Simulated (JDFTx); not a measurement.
Runs of JDFTx 1.7.0 (patched build) on InP. The structure is hexagonal, space group P6_3mc (No. 186). Conventional cell: a = 4.168 Å, b = 4.168 Å, c = 6.840 Å, α = 90.00°, β = 90.00°, γ = 120.00°. In (site symmetry 3m) is surrounded by 4 P at 2.55 to 2.56 Å. Around P (site symmetry 3m) lie 4 In at 2.55 to 2.56 Å. Measurements of this composition are mostly on another form, of space group No. 216.

| task | level | potentials or basis | cell | k mesh | smearing | max SCF steps | SCF threshold on the energy | solver of the electrons | further solve for the empty bands | band ratio of the Davidson solver | gap on the mesh (eV) | pressure (GPa) | relaxed volume (Å³/atom) | largest force (eV/Å) |
| --- | --- | --- | --- | --- | --- | --- | --- | --- | --- | --- | --- | --- | --- | --- |
| single point | PBE | PseudoDojo-SR-PBE-0.5-standard | atoms moved at random, drawn with an rms of 0.05 Å | 7 × 7 × 4 | fermi-dirac 0.05 eV | 100 | 1e-09 Ha | scf | yes | - | 0.55 | 2.0 | - | 0.93 |
| relaxation of cell and atoms | LDA | PseudoDojo-SR-LDA-0.4.1-standard | relaxed | 6 × 6 × 3 | fermi-dirac 0.05 eV | 100 | 1e-09 Ha | scf | no | - | 0.66 | 0.0 | 24.66 | - |
| single point | PBE | PseudoDojo-SR-PBE-0.5-standard | as given | 5 × 5 × 3 | fermi-dirac 0.05 eV | 100 | 1e-09 Ha | scf | yes | - | 0.65 | (a) | - | (b) |
| single point | PBEsol | PseudoDojo-SR-PBEsol-0.4.1-standard | as given | 7 × 7 × 4 | fermi-dirac 0.05 eV | 100 | 1e-09 Ha | scf | yes | - | 0.55 | -0.8 | - | - |
| relaxation of cell and atoms | PBEsol | PseudoDojo-SR-PBEsol-0.4.1-standard | relaxed | 6 × 6 × 3 | fermi-dirac 0.05 eV | 100 | 1e-09 Ha | scf | no | - | 0.62 | 0.0 | 25.41 | - |

Alike in all rows: no spin polarisation; cutoff (eV) 952.

Task: Fill in the values left out.

Result: (a) 1.8; (b) 0.01.

Caveats: spin-orbit coupling is left out, which moves the levels of the heavy elements; the empty levels aren't tightly converged (some runs).

A k mesh can miss the band edges, and the runs leave out spin-orbit coupling on In.

Wall-clock times with 4 atoms in the input: PBEsol single point, 5.9 min; PBEsol cell relaxation, 7.3 min; LDA cell relaxation, 10 min; PBE single point (2 runs), 2.5 to 20 min each. They ran on one thread of Arm Neoverse V1 or Arm Neoverse V2. Launch command: `jdftx -c 1 -i InP.in -o InP.out`. The times give a sense of scale, and aren't a controlled comparison. The hosts were shared with other jobs.
